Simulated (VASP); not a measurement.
Input of a VASP 6.6.1 run:

POSCAR

```
CaS
1.0
    0.0000000000      2.8430000000      2.8430000000
    2.8430000000      0.0000000000      2.8430000000
    2.8430000000      2.8430000000      0.0000000000
Ca S
1 1
Direct
    0.0000000000      0.0000000000      0.0000000000
    0.5000000000      0.5000000000      0.5000000000
```

Contents of INCAR.step1:

```
SYSTEM = CaS
PREC = Accurate
ENCUT = 520
EDIFF = 1E-6
ISMEAR = 0
SIGMA = 0.02
LREAL = .FALSE.
LASPH = .TRUE.
NELM = 80
ALGO = Normal
ISIF = 2
LWAVE = .FALSE.
LCHARG = .TRUE.
```

KPOINTS.step1

```
Automatic mesh
0
G
  8 8 8
  0 0 0
```

Contents of INCAR.step2:

```
SYSTEM = CaS
PREC = Accurate
ENCUT = 520
EDIFF = 1E-6
ISMEAR = 0
SIGMA = 0.05
LREAL = .FALSE.
LASPH = .TRUE.
NELM = 80
ALGO = Normal
ISIF = 2
LWAVE = .FALSE.
LCHARG = .FALSE.
ICHARG = 11
```

File KPOINTS.step2:

```
path GXWKGLUWLK,UX
15
line-mode
reciprocal
 0.0000000000  0.0000000000  0.0000000000  G
 0.5000000000  0.0000000000  0.5000000000  X

 0.5000000000  0.0000000000  0.5000000000  X
 0.5000000000  0.2500000000  0.7500000000  W

 0.5000000000  0.2500000000  0.7500000000  W
 0.3750000000  0.3750000000  0.7500000000  K

 0.3750000000  0.3750000000  0.7500000000  K
 0.0000000000  0.0000000000  0.0000000000  G

 0.0000000000  0.0000000000  0.0000000000  G
 0.5000000000  0.5000000000  0.5000000000  L

 0.5000000000  0.5000000000  0.5000000000  L
 0.6250000000  0.2500000000  0.6250000000  U

 0.6250000000  0.2500000000  0.6250000000  U
 0.5000000000  0.2500000000  0.7500000000  W

 0.5000000000  0.2500000000  0.7500000000  W
 0.5000000000  0.5000000000  0.5000000000  L

 0.5000000000  0.5000000000  0.5000000000  L
 0.3750000000  0.3750000000  0.7500000000  K

 0.6250000000  0.2500000000  0.6250000000  U
 0.5000000000  0.0000000000  0.5000000000  X
```

Potentials or basis: VASP PAW LDA potentials, release 64 (Ca_sv, S).

Launch:

```console
$ cat potpaw_LDA.64/Ca_sv/POTCAR potpaw_LDA.64/S/POTCAR > POTCAR
$ cp INCAR.step1 INCAR
$ cp KPOINTS.step1 KPOINTS
$ mpirun -np 1 vasp_std > vasp.out
$ cp INCAR.step2 INCAR
$ cp KPOINTS.step2 KPOINTS
$ mpirun -np 1 vasp_std > vasp.out
```

Q: What does it give for the band gap on the k mesh?

A: 2.13 eV, indirect (least direct gap 2.95 eV).

Q: Estimate the band gap along the path.

A: 2.13 eV, indirect (least direct gap 2.95 eV).

Levels at the corners of the path, in eV from the valence-band top:
```tsv
point	band 4	band 5	band 6	band 7	band 8	band 9	band 10	band 11	band 12
Γ	-20.00	-11.31	0.00	0.00	0.00	3.91	3.96	3.96	3.96
X	-20.05	-10.66	-2.33	-0.82	-0.82	2.13	5.47	5.79	6.65
X	-20.05	-10.66	-2.33	-0.82	-0.82	2.13	5.47	5.79	6.65
W	-20.07	-10.54	-1.83	-1.83	-1.61	4.65	4.65	5.83	6.30
W	-20.07	-10.54	-1.83	-1.83	-1.61	4.65	4.65	5.83	6.31
K	-20.04	-10.55	-2.09	-1.94	-1.05	3.48	6.15	6.28	6.29
K	-20.04	-10.55	-2.09	-1.94	-1.05	3.48	6.15	6.27	6.33
Γ	-20.00	-11.31	0.00	0.00	0.00	3.91	3.96	3.96	3.96
Γ	-20.00	-11.31	0.00	0.00	0.00	3.91	3.96	3.96	3.96
L	-20.02	-10.46	-3.20	-1.21	-1.21	5.03	5.90	6.03	6.03
L	-20.02	-10.46	-3.20	-1.21	-1.21	5.03	5.90	6.03	6.03
U	-20.04	-10.55	-2.09	-1.94	-1.05	3.48	6.15	6.27	6.30
U	-20.04	-10.55	-2.09	-1.94	-1.05	3.48	6.15	6.28	6.29
W	-20.07	-10.54	-1.83	-1.83	-1.61	4.65	4.65	5.83	6.31
W	-20.07	-10.54	-1.83	-1.83	-1.61	4.65	4.65	5.83	6.30
L	-20.02	-10.46	-3.20	-1.21	-1.21	5.03	5.90	6.03	6.03
L	-20.02	-10.46	-3.20	-1.21	-1.21	5.03	5.90	6.03	6.03
K	-20.04	-10.55	-2.09	-1.94	-1.05	3.48	6.15	6.27	6.28
U	-20.04	-10.55	-2.09	-1.94	-1.05	3.48	6.15	6.27	6.28
X	-20.05	-10.66	-2.33	-0.82	-0.82	2.13	5.47	5.79	6.64
```

Caveat: the log is that of the step along the path at fixed density, whose energy, stress, charges and moments have no meaning. LDA gaps usually lie below the measured ones, often by a third to a half.

The LDA band structure behind this (2 atoms in its input) took 26 s on one MPI rank of Intel Xeon 6975P-C (Granite Rapids). The host was shared, so the time is rough.
